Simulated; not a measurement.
A crystal relaxed with r2SCAN in a plane-wave code has space group R-3c:H (No. 167) and a = 4.465 Å, c = 13.752 Å.

| atom | site | x | y | z |
| --- | --- | --- | --- | --- |
| Al | 6b | 0.6667 | 0.3333 | 0.3333 |
| Xx | 6a | 0.0000 | 0.0000 | 0.2500 |
| O | 18e | 0.0000 | 0.6915 | 0.2500 |

r2SCAN gives an indirect gap of 6.85 eV, from Γ to Γ–T (0.47 of the way from Γ); the least direct gap is 6.96 eV at Γ–T (0.30 of the way from Γ). The HSE06 gap is indirect, 7.94 eV (Γ to Γ–T (0.47 of the way from Γ)), below the direct gap of 8.06 eV at Γ–T (0.30 of the way from Γ). With PBE the valence top lies at Γ and the conduction bottom at Γ–T (0.50 of the way from Γ), 5.96 eV higher; the smallest vertical gap, at Γ–T (0.30 of the way from Γ), is 6.08 eV. Meshes: r2SCAN 8×8×8, HSE06 4×4×4, PBE 8×8×8. r2SCAN's ε∞ is 3.1 along x and y, 2.9 along z.

**Question.** Which element is Xx?
A. B
B. Ga
C. Tl
D. In

**Answer.** A. Xx is B: a 10-atom cell of AlBO3 (R-3c) from a materials database. Around Al lie 6 O at 1.92 Å; around B lie 3 O at 1.38 Å; around O lie 1 B at 1.38 Å and 2 Al at 1.92 Å.

No spin polarisation and no zero-point or thermal motion.

Where an edge lies off the special points, it is a point of the mesh or the k point where a search put PBE's edge or least direct gap, reused for the other functionals, whose own edges may lie a little apart.

The meshes of the hybrids are coarse, so their gaps aren't converged to the digits shown.

Timing: 7 timed runs behind this (inputs of 10 atoms) took 8.8 s to 3.1 min of wall time each (median 55 s), on 4 threads of Intel Xeon at 2.5 GHz (Skylake/Cascade Lake). Of these: PBE band structure, 8.8 s; r2SCAN single point, 16 s; PBE relaxation, 34 s; r2SCAN relaxation, 55 s; HSE06 single point, 3.1 min. This isn't a like-for-like benchmark. The hosts were shared, and the program was a development build.
